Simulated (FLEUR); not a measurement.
Runs of FLEUR MaX-R8.1 (later development tree) on HfS2. Symmetry: P-3m1, No. 164, trigonal system. The conventional cell has a = 3.640 Å, b = 3.640 Å, c = 6.056 Å, α = 90.00°, β = 90.00°, γ = 120.00°. Hf (site symmetry -3m) has 6 S at 2.54 Å as nearest neighbours. S (site symmetry 3m) is surrounded by 3 Hf at 2.54 Å. The cell is a database's computed one.

```csv
task,level,spin,k mesh,gmax,muffin-tin radii,lmax,max iterations,mixing factor,kmax,gap on the mesh (eV),V0 of scaled cells (Å³/atom),B0 (GPa)
band structure,revPBE,off,8 × 8 × 5,16.4 1/bohr,"Hf 2.59, S 1.85 bohr","Hf 10, S 8",60,0.05,5.3 1/bohr,(a),-,-
band structure,LDA (Wigner correlation),off,8 × 8 × 5,13.4 1/bohr,"Hf 2.59, S 1.85 bohr","Hf 10, S 7",60,0.05,4.32 1/bohr,1.01,-,-
band structure,PBE,off,8 × 8 × 5,25 1/bohr,"Hf 2.59, S 1.85 bohr","Hf 13, S 9",60,0.05,5 1/bohr,1.20,-,-
band structure,LDA,off,8 × 8 × 5,13.4 1/bohr,"Hf 2.59, S 1.85 bohr","Hf 10, S 7",60,0.05,4.32 1/bohr,1.04,-,-
equation of state,PBE,off,8 × 8 × 5,20 1/bohr,"Hf 2.52, S 1.8 bohr","Hf 7, S 5",-,-,4 1/bohr,-,23.74,91
band structure,PW91,off,8 × 8 × 5,13.9 1/bohr,"Hf 2.59, S 1.85 bohr","Hf 10, S 8",60,0.05,4.49 1/bohr,1.19,-,-
band structure,PBE,off,8 × 8 × 5,20 1/bohr,"Hf 2.59, S 1.85 bohr","Hf 7, S 5",60,0.05,4 1/bohr,1.20,-,-
equation of state,LDA (Perdew-Zunger),off,8 × 8 × 5,13.8 1/bohr,"Hf 2.52, S 1.8 bohr","Hf 10, S 7",-,-,4.44 1/bohr,-,22.25,103
band structure,PBE,off,8 × 8 × 5,13.9 1/bohr,"Hf 2.59, S 1.85 bohr","Hf 10, S 8",60,0.05,4.49 1/bohr,1.20,-,-
band structure,LDA,"SOC, no magnetisation",6 × 6 × 4,13.4 1/bohr,"Hf 2.59, S 1.85 bohr","Hf 10, S 7",60,0.05,4.32 1/bohr,0.96,-,-
equation of state,LDA,off,8 × 8 × 5,13.8 1/bohr,"Hf 2.52, S 1.8 bohr","Hf 10, S 7",-,-,4.44 1/bohr,-,(c),103
equation of state,PBE,off,8 × 8 × 5,25 1/bohr,"Hf 2.52, S 1.8 bohr","Hf 13, S 9",-,-,5 1/bohr,-,(b),91
```

Alike in all rows: potentials or basis all-electron, FLAPW; cell as given; smearing fermi-dirac 0.05 eV.

Question: Fill in the values left out.

Answer: (a) 1.25; (b) 23.63; (c) 22.22.

Caveats: spin-orbit coupling is left out, which moves the levels of the heavy elements (some runs); this functional lacks dispersion, which binds the layers, so the pressure and a relaxed spacing across them are unreliable (some runs); the plane-wave cutoff is short for the semicore states, which can make moduli rough (some runs); the cell was scaled at fixed shape and fractional positions, which overstates the stiffness of a crystal with free parameters, most of all of layers and chains (some runs); small basis for a fit (some runs); spin-orbit coupling is added in second variation on a limited number of bands (some runs).

A k mesh can miss the band edges, and rows without SOC leave out spin-orbit coupling on Hf.

The runs were made with more than one version of the program.

Wall times with 3 atoms in the input, where recorded: PW91 band structure, 1.9 min; LDA band structure, 2 min; Wigner band structure, 2.3 min; PBE band structure (3 runs), 51 s to 3.8 min each; LDA band structure with spin-orbit coupling, 3.5 min; revPBE band structure, 5 min. They ran on one thread of various AMD EPYC and Intel Xeon processors. Launch command of the longest: `inpgen -f crystal.txt -profile fastHighL; fleur_MPI; fleur_MPI (bands)`. This isn't a like-for-like benchmark. The hosts were shared with other jobs.
